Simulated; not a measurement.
BaPbO3:

```xyz
5
Lattice="4.3622 0.0000 0.0000 0.0000 4.3622 0.0000 0.0000 0.0000 4.3622" Properties=species:S:1:pos:R:3 pbc="T T T"
Pb    0.0000    0.0000    0.0000
Ba    2.1811    2.1811    2.1811
O     2.1811    0.0000    0.0000
O     0.0000    0.0000    2.1811
O     0.0000    2.1811    0.0000
```

The cell comes from a database or a generator and needn't be the stable form of this composition.

```yaml
Program: an electronic-structure code
Task: relaxation of cell and atoms
Functional: r2SCAN
Potentials_or_basis: built-in PAW
Cutoff: "500 eV (not typed: the program's choice for these potentials)"
k_mesh: 6 × 6 × 6
Occupations: fermi-dirac, width 0.05 eV
Spin: no spin polarisation
```

At the start: volume 16.60 Å³/atom.

Task: Where does the relaxation end?

Result: It ends after 5 steps and the volume is 15.80 Å³/atom (-4.8 %); space group Pm-3m (No. 221, to 0.05 Å).

Step by step:
| step | energy change (eV) | largest force (eV/Å) | volume (Å³) |
| --- | --- | --- | --- |
| 1 | 0.0000 | 0.0000 | 83.01 |
| 2 | -0.0598 | 0.0000 | 77.59 |
| 3 | -0.0693 | 0.0000 | 79.18 |
| 4 | -0.0695 | 0.0000 | 79.02 |
| 5 | -0.0683 | 0.0000 | 79.02 |

Final structure:
```
Pb Ba O
1.0
     4.29115    0.00000    0.00000
     0.00000    4.29115    0.00000
     0.00000    0.00000    4.29115
Pb Ba O
1 1 3
Direct
  0.00000 0.00000 0.00000
  0.50000 0.50000 0.50000
  0.50000 0.00000 0.00000
  0.00000 0.00000 0.50000
  0.00000 0.50000 0.00000
```

Caveat: the plane-wave basis is chosen anew once the cell has moved, so the energies of steps on either side of that aren't comparable; the PAW data sets come from PBE, with cores solved anew for the run's functional, which leaves a small shift of forces and pressure.

Run time: the r2SCAN cell relaxation behind this (5 atoms in its input) took 5.9 s (wall time) on 2 threads of AMD EPYC 9R45 (Zen 5), with a peak memory of 0.62 GiB. Launch command: `dft run input.yaml --threads 2 --pin off --max-ram 5632MiB --backend cpu --events-out ev --progress --plain --runs-dir out`. The host was shared, so the time is rough. The program was a development build.
